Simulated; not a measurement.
# Structures of VSi$_{2}$: which is lowest?

Plane-wave DFT with scalar-relativistic PAW potentials, cutoff 420 eV, Γ-centred meshes chosen by cell and gap, Gaussian smearing with energies taken to zero width. Every cell was relaxed (cell and atoms) in a run of its own, within the symmetry of its start. Functional: PBE.

Relaxed structures (starts from databases or built by putting these elements on another compound's sites):
A. Fddd, 6 atoms in the computed cell, a = 4.546 Å, b = 8.024 Å, c = 8.411 Å; sites (symmetry × multiplicity) V 222 × 8, Si .2. × 16; start: built
B. P4/nmm, 6 atoms in the computed cell, a = 3.313 Å, c = 7.594 Å; sites (symmetry × multiplicity) V 4mm × 2, Si -4m2 × 2 + 4mm × 2; start: built
C. I4/mmm, 3 atoms in the computed cell, a = 3.141 Å, c = 7.809 Å; sites (symmetry × multiplicity) Si 4mm × 4, V 4/mmm × 2; start: built
D. P6_222, 9 atoms in the computed cell, a = 4.565 Å, c = 6.368 Å; sites (symmetry × multiplicity) V 222 × 3, Si ..2 × 6; start: database
E. Cmcm, 6 atoms in the computed cell, a = 3.407 Å, b = 13.069 Å, c = 3.549 Å; sites (symmetry × multiplicity) V m2m × 4, Si m2m × 4 + m2m × 4; start: built
F. P4/mmm, 3 atoms in the computed cell, a = 4.254 Å, c = 2.574 Å; sites (symmetry × multiplicity) V 4/mmm × 1, Si mmm. × 2; start: built

Question: Rank them by energy. Could pressure change the order?

Answer:
```tsv
structure	group	E − E(lowest) (meV/atom)	V (Å³/atom)	gap on mesh (eV)
D	P6_222	0.0	12.77	0.00
A	Fddd	24.4	12.78	0.00
C	I4/mmm	68	12.84	0.00
E	Cmcm	189	13.17	0.00
B	P4/nmm	194	13.89	0.00
F	P4/mmm	402	15.53	0.00
```

D is lowest, 24 meV/atom under A. The two lowest differ in volume by under 3 %, too little for a first-order estimate of what pressure does to that pair (other pairs aren't weighed here); with rigid cells even 3 % in favour of the higher one would need about 10 GPa. Other structures may lie lower than all of these, and vibrations aren't counted.

Timing: 6 timed runs behind this (PBE cell relaxation; inputs of 3 to 9 atoms) needed 25 s to 3.5 min of wall time each (median 41 s), on 1 to 4 threads of various AMD EPYC, Arm Neoverse and Intel Xeon processors. Launch command of the longest: `dft run input.yaml --threads 1 --pin off --max-ram 2560MiB --backend cpu --events-out ev --progress --plain --runs-dir out`. The hosts were shared, and the program was a development build.
